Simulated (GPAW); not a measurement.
Runs of GPAW 26.7.0 on PtS. Symmetry: P4_2/mmc, No. 131, tetragonal system. Conventional cell: a = 3.494 Å, b = 3.494 Å, c = 6.116 Å, α = 90.00°, β = 90.00°, γ = 90.00°. Around Pt (site symmetry mmm) lie 4 S at 2.32 Å. S (site symmetry -4m2) is surrounded by 4 Pt at 2.32 Å. The cell comes from a database or a generator and needn't be the stable form of this composition.

```tsv
task	level	potentials or basis	cell	k mesh	band path	band points	optimizer	fmax	max steps	gap on the mesh (eV)	pressure (GPa)	relaxed volume (Å³/atom)
band structure	PBEsol	PAW data sets generated in the run's folder for this functional, pw	as given	6 × 6 × 4	GXMGZRAZ,XR,MA	100	-	-	-	0.34	-2.8	-
single point	PBEsol	PAW data sets generated in the run's folder for this functional, pw	as given	8 × 8 × 5	-	-	-	-	-	0.34	-2.8	-
relaxation of cell and atoms	PBEsol+D3	PAW data sets generated in the run's folder for this functional, pw	relaxed	6 × 6 × 3	-	-	BFGS	0.02 eV/Å	60	(d)	-0.1	17.92
relaxation of cell and atoms	PBEsol	PAW data sets generated in the run's folder for this functional, pw	relaxed	6 × 6 × 3	-	-	BFGS	0.02 eV/Å	60	0.44	0.1	(c)
relaxation of cell and atoms	PBEsol+D4	PAW data sets generated in the run's folder for this functional, pw	relaxed	6 × 6 × 3	-	-	BFGS	0.02 eV/Å	60	0.48	-0.1	18.04
relaxation of cell and atoms	PBEsol+D3(BJ)+ATM	PAW data sets generated in the run's folder for this functional, pw	relaxed	6 × 6 × 3	-	-	BFGS	0.02 eV/Å	60	0.49	0.0	17.95
band structure	LDA	the program's PAW data sets (release 1.2.1) made for this functional, pw	as given	6 × 6 × 4	GXMGZRAZ,XR,MA	100	-	-	-	0.30	(b)	-
relaxation of cell and atoms	PBEsol+D3(BJ)	PAW data sets generated in the run's folder for this functional, pw	relaxed	6 × 6 × 3	-	-	BFGS	0.02 eV/Å	60	(a)	0.0	17.85
```

Alike in all rows: no spin polarisation; cutoff (eV) 600; smearing fermi-dirac 0.05 eV.

Problem. Fill in the values left out.

Solution. (a) 0.50; (b) -6.4; (c) 18.33; (d) 0.51.

Caveats: spin-orbit coupling is left out, which moves the levels of the heavy elements; an odd mesh through Γ misses points on the zone boundary, where band edges often lie (some runs); the real-space grid changes only in steps as the cell moves (some runs).

A k mesh can miss the band edges, and the runs leave out spin-orbit coupling on Pt.

Run times: 8 timed runs behind this (inputs of 4 atoms) took 2.3 to 6.4 min of wall time each (median 4.6 min), on one thread of Arm Neoverse V1. For example: PBEsol single point, 2.3 min; PBEsol cell relaxation, 2.6 min; LDA band structure, 3.4 min; PBEsol+D3 cell relaxation, 5.7 min; PBEsol+D4 cell relaxation, 5.9 min; PBEsol+D3(BJ) cell relaxation, 6.4 min. This isn't a like-for-like benchmark. The hosts were shared with other jobs, which can slow a run.
